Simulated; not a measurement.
Calculated ²⁷Al NMR of the central transition for AlH₃O₃

Cell: a computed structure from the Materials Project (it need not be an observed phase), atoms as given.

Space group P-1 (No. 2); a = 5.0597, b = 6.2853, c = 7.0381 Å, α = 83.38°, β = 80.89°, γ = 81.41°.

| site | Wyckoff | site symmetry | x | y | z |
| --- | --- | --- | --- | --- | --- |
| Al1 | 2i | 1 | 0.0192 | 0.6651 | 0.3363 |
| Al2 | 2i | 1 | 0.5303 | 0.8352 | 0.1658 |
| H5 | 2i | 1 | 0.8803 | 0.9211 | 0.8787 |
| H6 | 2i | 1 | 0.3600 | 0.5200 | 0.1133 |
| H8 | 2i | 1 | 0.2192 | 0.2675 | 0.3219 |
| H9 | 2i | 1 | 0.2350 | 0.9717 | 0.6219 |
| H11 | 2i | 1 | 0.4044 | 0.6941 | 0.4990 |
| H14 | 2i | 1 | 0.2062 | 0.5407 | 0.8733 |
| O17 | 2i | 1 | 0.6994 | 0.1991 | 0.5834 |
| O18 | 2i | 1 | 0.1782 | 0.3783 | 0.4140 |
| O19 | 2i | 1 | 0.7541 | 0.5712 | 0.2171 |
| O21 | 2i | 1 | 0.2710 | 0.6684 | 0.0945 |
| O24 | 2i | 1 | 0.8125 | 0.9372 | 0.2686 |
| O26 | 2i | 1 | 0.3108 | 0.1028 | 0.1014 |

One atom of each set is listed.

All values are calculated (DFT, PBE, plane waves and PAW, scalar-relativistic, 420 eV cutoff, Γ-centred 5×4×4 k-points, Fermi–Dirac smearing 0.02 eV), not measured.

²⁷Al has I = 5/2 and Q = 146.6 mb (Pyykkö 2018); at 9.4 T its Larmor frequency is ν₀ = 104.4 MHz. Only the quadrupole interaction is simulated: positions count from each site's isotropic chemical shift, and J coupling is left out, as are shift anisotropy and dipolar coupling, which fast spinning averages.

Simulated pattern of one Al site (fast magic-angle spinning, Gaussian broadening 0.05 kHz):

(offset (kHz), height): (-0.985, 0), (-0.959, 1), (-0.932, 4), (-0.905, 8), (-0.879, 9), (-0.852, 12), (-0.826, 17), (-0.799, 21), (-0.772, 23), (-0.746, 24), (-0.719, 25), (-0.692, 26), (-0.666, 27), (-0.639, 29), (-0.613, 31), (-0.586, 33), (-0.559, 37), (-0.533, 51), (-0.506, 82), (-0.480, 100), (-0.453, 91), (-0.426, 85), (-0.400, 89), (-0.373, 91), (-0.346, 79), (-0.320, 66), (-0.293, 58), (-0.267, 52), (-0.240, 48), (-0.213, 45), (-0.187, 42), (-0.160, 40), (-0.134, 38), (-0.107, 36), (-0.080, 35), (-0.054, 33), (-0.027, 26), (0.000, 12), (0.026, 2), (0.053, 0)

Question: Which |C_Q| and η does the pattern imply?

Answer: The pattern spans 0.925 kHz before broadening and its centre of gravity is at -0.405 kHz, which fixes P_Q; the places of the horns and steps fix η. That gives P_Q = 2.65 MHz, |C_Q| = 2.43 MHz and η = 0.76, the values that the calculation gives site Al2 (6 O at 1.90–1.96 Å). The other sites have |C_Q| = 0.868 MHz. The sign of C_Q can't be read from the pattern.

Cost: the run behind this (28 atoms in its input) needed 64 s of wall time on one thread of Intel Xeon Platinum 8259CL (Skylake/Cascade Lake). Launch command: `dft run input.yaml --threads 1 --pin off --max-ram 2560MiB --backend cpu --events-out ev --progress --plain --runs-dir out`. The host was shared with other jobs. The program was a development build.
